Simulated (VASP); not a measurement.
Set up this calculation in VASP 6.6.1, as the native input.

* Task: band structure
* Functional: LDA
* Potentials or basis: VASP PAW LDA potentials, release 64 (Ba_sv, F, N)
* Cutoff: 520 eV
* k mesh: 5 × 5 × 4
* Occupations: fermi-dirac, width 0.05 eV
* Spin: no spin polarisation
* Further INCAR settings: ALGO = Normal; EDIFF = 1e-06; NBANDS = 24

The structure of Ba2NF lies in POSCAR:

```
Ba2NF
1.0
    4.1081960000      0.0000000000      0.0000000000
    0.0000000000      4.1081960000      0.0000000000
    0.0000000000      0.0000000000      5.5987570000
Ba F N
2 1 1
Direct
    0.5000000000      0.5000000000      0.5000000000
    0.0000000000      0.0000000000      0.0000000000
    0.5000000000      0.5000000000      0.0000000000
    0.0000000000      0.0000000000      0.5000000000
```

The cell comes from a database or a generator and needn't be the stable form of this composition.

The input as run:

INCAR

```
SYSTEM = Ba2NF
PREC     = Accurate       ! precision mode
ENCUT    = 520            ! plane-wave cutoff, eV
EDIFF    = 1E-6           ! SCF threshold, eV
ISMEAR   = -1             ! smearing method
SIGMA    = 0.05           ! smearing width, eV
LREAL    = .FALSE.        ! projectors in reciprocal space
LASPH    = .TRUE.         ! aspherical terms in the spheres
NELM     = 60             ! most SCF steps
ALGO     = Normal         ! electronic algorithm
ISIF     = 2              ! what is computed and relaxed
LWAVE    = .FALSE.        ! write WAVECAR
LCHARG   = .FALSE.        ! write CHGCAR
NBANDS   = 24             ! bands
```

KPOINTS

```
Automatic mesh
0
G
  5 5 4
  0 0 0
```

KPOINTS_OPT

```
path GXMGZRAZ,XR,MA
10
line-mode
reciprocal
 0.0000000000  0.0000000000  0.0000000000  G
 0.0000000000  0.5000000000  0.0000000000  X

 0.0000000000  0.5000000000  0.0000000000  X
 0.5000000000  0.5000000000  0.0000000000  M

 0.5000000000  0.5000000000  0.0000000000  M
 0.0000000000  0.0000000000  0.0000000000  G

 0.0000000000  0.0000000000  0.0000000000  G
 0.0000000000  0.0000000000  0.5000000000  Z

 0.0000000000  0.0000000000  0.5000000000  Z
 0.0000000000  0.5000000000  0.5000000000  R

 0.0000000000  0.5000000000  0.5000000000  R
 0.5000000000  0.5000000000  0.5000000000  A

 0.5000000000  0.5000000000  0.5000000000  A
 0.0000000000  0.0000000000  0.5000000000  Z

 0.0000000000  0.5000000000  0.0000000000  X
 0.0000000000  0.5000000000  0.5000000000  R

 0.5000000000  0.5000000000  0.0000000000  M
 0.5000000000  0.5000000000  0.5000000000  A
```

Potentials or basis: VASP PAW LDA potentials, release 64 (Ba_sv, F, N).

Run with:

```bash
$ cat potpaw_LDA.64/Ba_sv/POTCAR potpaw_LDA.64/F/POTCAR potpaw_LDA.64/N/POTCAR > POTCAR
$ mpirun -np 1 vasp_std > vasp.out
```

It gave:

* Pressure: -4.6 GPa
* Band gap along the path: none (metal or under the smearing width)

Caveat: spin-orbit coupling is left out, which moves the levels of the heavy elements.

Run time: 3.1 min on 1 thread of AMD EPYC 7R13 Processor (Zen 3), on a shared host, peak memory 0.18 GiB.
